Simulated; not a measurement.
**Ta2C: one contact scaled**

One table from this session's results is given with a row withheld; the runs are named, their logs left out.

Method: DFT PBEsol, with the methods named in each step.

4 further runs of the same task are left out: 4 that didn't finish.

### The structure to begin with

It takes space group P-3m1 (No. 164, trigonal). The conventional cell has a = 3.106 Å, b = 3.106 Å, c = 4.946 Å, α = 90.00°, β = 90.00°, γ = 120.00°. Ta (site symmetry 3m) has 3 C at 2.18 Å as nearest neighbours. C (site symmetry -3m) has 6 Ta at 2.18 Å as nearest neighbours.

Structure file:

```
CELL_PARAMETERS angstrom
3.10590 0.00000 0.00000
-1.55295 2.68979 0.00000
0.00000 0.00000 4.94640
ATOMIC_POSITIONS crystal
Ta 0.33333 0.66667 0.25201
Ta 0.66667 0.33333 0.74799
C 0.00000 0.00000 0.00000
```

Atoms are numbered in the order of the input: Ta1, Ta2, C3.

Set-up of the first run:

Contents of input.yaml:

```yaml
crystal:
  lattice:
    - [3.1059, 0.0, 0.0]
    - [-1.55295, 2.6897883016, 0.0]
    - [0.0, 0.0, 4.9464]
  atoms:
    - { symbol: Ta, position: [0.3333333333, 0.6666666667, 0.25201] }
    - { symbol: Ta, position: [0.6666666667, 0.3333333333, 0.74799] }
    - { symbol: C, position: [0.0, 0.0, 0.0] }
kpoints:
  mp_grid: { grid: [11, 11, 6] }
scf:
  occupations: { method: fermi_dirac, width: 0.05 }
hamiltonian:
  xc: pbesol
  pseudopotentials: { kind: paw }
output:
  forces: true
  stress: true
  eigenvalues: true
  efg: { contact_densities: true }
  populations: true
  write_density: true
  write_potential: true
  elf: true
  volumetric_format: npy
```

Launch:

```
$ dft run input.yaml --threads 1 --pin off --max-ram 3072MiB --backend cpu --events-out ev --progress --plain --runs-dir out
```

Among the steps run: Shortest bond scaled by 1, PAW; Shortest bond scaled by 0.88, PAW; Shortest bond scaled by 0.7, PAW; Shortest bond scaled by 0.64, PAW; Shortest bond scaled by 0.58, PAW; Shortest bond scaled by 0.58, PAW (source dft).

One of the session's tables, all rows but one given; the rest of the session is left out.

| method | length (Å) | F from the given length (eV/cell) | force along the bond (eV/Å) | pressure (GPa) | largest force (eV/Å) |
| --- | --- | --- | --- | --- | --- |
| PAW | 1.267 | 18.562 | 76.924 | 123.20 | 77.896 |
| PAW | 1.398 | ? | ? | ? | ? |
| PAW | 1.529 | 5.857 | 27.883 | 49.71 | 28.128 |
| PAW | 1.922 | 0.534 | 4.664 | 4.62 | 4.833 |
| PAW | 2.184 | 0.000 | 0.006 | -3.14 | 0.020 |
| PAW (source dft) | 1.267 | – | 76.124 | 121.31 | 77.085 |

Estimate the missing values for PAW, 1.398.

As computed: F from the given length (eV/cell): 10.640; force along the bond (eV/Å): 46.579; pressure (GPa): 80.01; largest force (eV/Å): 47.118.

Caveats from the session: Warnings in the runs' records: gradients without spin orbit.

Timing: 6 timed runs behind this (inputs of 3 atoms) took 6.7 to 83 s of wall time each (median 21 s), on one thread of Intel Xeon Platinum 8259CL (Skylake/Cascade Lake). The hosts were shared with other jobs. The program was a development build.
